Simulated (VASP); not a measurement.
The system is ScPd3.

```xyz
4
Lattice="3.9820 0.0000 0.0000 0.0000 3.9820 0.0000 0.0000 0.0000 3.9820" Properties=species:S:1:pos:R:3 pbc="T T T"
Sc    0.0000    0.0000    0.0000
Pd    0.0000    1.9910    1.9910
Pd    1.9910    0.0000    1.9910
Pd    1.9910    1.9910    0.0000
```

```yaml
Program: VASP 6.6.1
Task: relaxation of cell and atoms
Functional: PBE
Potentials_or_basis: VASP PAW PBE potentials, release 64 (Sc_sv, Pd)
Cutoff: 600 eV
k_mesh: 10 × 10 × 10
Occupations: gaussian, width 0.1 eV
Spin: no spin polarisation
```

At the start: pressure 3.0 GPa; volume 15.78 Å³/atom.

Task: Where does the relaxation end?

Result: Over 3 steps the energy falls by 2.8 meV/atom and the volume is 16.10 Å³/atom (+2.0 %); space group Pm-3m (No. 221, to 0.05 Å).

The path:
| step | energy change (eV) | largest force (eV/Å) | pressure (GPa) | volume (Å³) |
| --- | --- | --- | --- | --- |
| 1 | 0.0000 | 0.0000 | 2.97 | 63.14 |
| 2 | 0.0030 | 0.0000 | -3.07 | 65.85 |
| 3 | -0.0114 | 0.0000 | -0.02 | 64.39 |

Final structure:
```
CELL_PARAMETERS angstrom
4.00820 0.00000 0.00000
0.00000 4.00820 0.00000
0.00000 0.00000 4.00820
ATOMIC_POSITIONS crystal
Sc 0.00000 0.00000 0.00000
Pd 0.00000 0.50000 0.50000
Pd 0.50000 0.00000 0.50000
Pd 0.50000 0.50000 0.00000
```

The PBE cell relaxation behind this (4 atoms in its input) took 3.8 min (wall time) on one MPI rank of Intel Xeon Platinum 8259CL (Skylake/Cascade Lake). Command: `mpirun -np 1 vasp_std > vasp.out`. The host was shared, so the time is rough.
